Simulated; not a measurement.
## SrCu2As2 (I4/mmm): electronic heat capacity and spin susceptibility from the density of states

The calculation used DFT PBE, scalar-relativistic, plane waves, PAW.

Cutoff 420 eV; k points 12×12×12 on the computed 5-atom cell (Γ-centred); Gaussian smearing, width 0.10 eV; no spin polarisation.

Relaxed cell: I4/mmm, a = 4.205 Å, b = 4.205 Å, c = 10.995 Å, α = 90.00°, β = 90.00°, γ = 90.00°, 5 atoms in the primitive cell. Whether it is the stable form of this composition wasn't checked.

The density of states at the Fermi level is 2.062 states/eV in the cell of 5 atoms (1 formula unit; both spins, tetrahedra on a 18×18×18 mesh).

**Question.** What Sommerfeld coefficient and Pauli susceptibility does this give?

**Answer.** Per formula unit N(E_F) = 2.062 states/eV. γ = (π²/3) k_B² N(E_F) N_A = 2.357 mJ/(mol K²) per state/eV, so γ = 4.9 mJ/(mol K²), a mole of formula units. χ_P = μ_B² N(E_F) N_A = 3.23×10⁻⁵ emu/mol per state/eV gives 6.7×10⁻⁵ emu/mol. This is the bare band result: a measured γ of the same phase is as a rule larger by a factor 1 + λ from phonons and spin fluctuations, the spin part of χ is larger by the Stoner factor, and a measured χ also holds orbital and core terms. N(E_F) at one energy is sensitive to the mesh where the density of states has sharp peaks.

Cost: a run of the PBE single point behind this (5 atoms in its input) took 1.8 min (wall time) on 2 threads of Arm Neoverse V2, with a peak memory of 1.5 GiB. Launch command: `dft run input.yaml --threads 2 --pin off --max-ram 5120MiB --backend cpu --events-out ev --progress --plain --runs-dir out`. The host was shared with other jobs. The program was a development build.
